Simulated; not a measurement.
## Permittivity against band gap in insulators

Plane-wave DFT, PBEsol, scalar-relativistic PAW potentials, cutoff 420 eV, no spin-orbit coupling; no spin polarisation. Relaxed crystals; ε∞, Born charges and zone-centre modes by linear response, the static permittivity ε0 as ε∞ plus the sum over polar modes (harmonic, 0 K, means of the diagonal; stability checked at Γ only), gaps on the k mesh. A strong mode gives over 5 % of ε0 − ε∞.

| crystal | k mesh | gap (eV) | ε∞ | largest Born charge (e) | lowest strong polar mode (cm⁻¹) | ε0 |
| --- | --- | --- | --- | --- | --- | --- |
| Al₂O₃ (R-3c) | 6×6×6 | 6.03 | 3.28 | 2.97 | 383 | 10.4 |
| YOF (R-3m) | 6×6×6 | 4.96 | 3.48 | 3.69 | 227 | 13.0 |
| Si₃N₄ (P6_3/m) | 6×6×8 | 4.20 | 4.32 | 3.37 | 348 | 8.3 |
| HfO₂ (P2_1/c) | 6×6×6 | 3.97 | 4.95 | 5.15 | 227 | 18.2 |
| Ta₂O₅ (C2/c) | 6×6×4 | 3.18 | 5.66 | 7.21 | 194 | 32.5 |
| InF₃ (R-3c) | 6×6×6 | 4.17 | 2.35 | 3.26 | 116 | 6.3 |

The lattice part ε0 − ε∞ is a sum over polar modes of terms that go as (mode charge)²/(Mω² V), with M the moving mass and V the cell volume. Mω² is the mode's spring constant, so weak springs, large Born charges and dense packing raise it. It is largest in Ta₂O₅ (C2/c) (26.8), although InF₃ (R-3c) has the lowest strong polar mode: the modes near it give only 18 % of that crystal's lattice part, and charges and cell volume count as much as frequency.

**Question.** How thick may each film be at an equivalent oxide thickness of 1 nm, and which holds back direct tunnelling best?

**Answer.** A film of permittivity κ = ε0 and thickness t has the capacitance of SiO₂ (κ = 3.9) of thickness t × 3.9/κ, so t = κ/3.9 nm: Al₂O₃ (R-3c) 2.7 nm, YOF (R-3m) 3.3 nm, Si₃N₄ (P6_3/m) 2.1 nm, HfO₂ (P2_1/c) 4.7 nm, Ta₂O₅ (C2/c) 8.3 nm, InF₃ (R-3c) 1.6 nm. The tunnelling current falls as exp(−2t√(2m*Φ)/ħ), so at fixed capacitance the exponent goes as κ√(m*Φ). Band offsets and tunnelling masses weren't computed; with a barrier in proportion to the gap and equal masses the measure is κ√E_g: Ta₂O₅ (C2/c) 58, HfO₂ (P2_1/c) 36, YOF (R-3m) 29, Al₂O₃ (R-3c) 26, Si₃N₄ (P6_3/m) 17, InF₃ (R-3c) 13. By it Ta₂O₅ (C2/c) leads, with the highest κ too. A real choice also needs offsets of over 1 eV to both bands of the channel, stability against it, and few traps; Kohn–Sham gaps are too small and ε∞ somewhat too large, and films are often amorphous or of another phase. Values over 25 (Ta₂O₅ (C2/c)) rest on soft modes, whose harmonic frequency hangs on volume and functional, and can be off by tens of per cent or more; films over some 5 nm leak through traps and over the barrier rather than by direct tunnelling, and let the drain field fringe into a short channel.

Cost: about 210 core-minutes for the runs cited, on Intel Xeon Platinum 8488C (Sapphire Rapids), Arm Neoverse V1, Intel Xeon Processor @ 2.50GHz (Skylake/Cascade Lake) and other processors (shared hosts).